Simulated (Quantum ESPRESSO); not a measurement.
BiSe under changes of volume

One of the cells (26.865 Å³/atom); the others are scaled copies at fixed shape and fractional positions:

```
Bi Se
1.0
     0.00000    2.99500    2.99500
     2.99500    0.00000    2.99500
     2.99500    2.99500    0.00000
Bi Se
1 1
Direct
  0.00000 0.00000 0.00000
  0.50000 0.50000 0.50000
```

Measurements of this composition are mostly on another form, of space group No. 164.

| Property | Result |
| --- | --- |
| Program | Quantum ESPRESSO 7.5 |
| Functional | PBEsol |
| Potentials or basis | PseudoDojo 0.4.1 SR PBEsol standard |
| Cutoff | 1170 eV |
| Density cutoff | 4680 eV |
| k mesh | 8 × 8 × 8 |
| Occupations | fermi-dirac, width 0.05 eV |
| Spin | no spin polarisation |

```tsv
volume (Å³/atom)	energy over the lowest point (meV/atom)	pressure (GPa)
25.253	61.22	7.9
25.791	37.80	6.0
26.328	?	?
26.865	8.83	2.7
27.403	2.15	1.3
27.940	0.00	0.0
28.477	1.94	-1.2
```

**Question.** What does the run at 26.328 Å³/atom give?

**Answer.** Energy over the lowest point 20.53 meV/atom; pressure 4.2 GPa.

Worked out: A Birch-Murnaghan fit of order 3 (a polynomial in V^(-2/3)) to the other rows has its minimum at 27.94 Å³/atom with B0 = V·E''(V) = 64 GPa and B' = 4.2. It gives 20.55 meV/atom at 26.328 Å³/atom, against the run's 20.53, and -dE/dV = 4.3 GPa, against 4.2.

Energies are extrapolated to zero smearing.

Run times: 7 timed runs behind this (PBEsol single point; inputs of 2 atoms) took 9.3 to 11 s of wall time each (median 11 s), on 2 MPI ranks of AMD EPYC 9R45 (Zen 5). Launch command: `OMP_NUM_THREADS=1 mpirun -n 2 pw.x -nk 2 -in pw.in > pw.out`. The hosts were shared, so the times are rough.
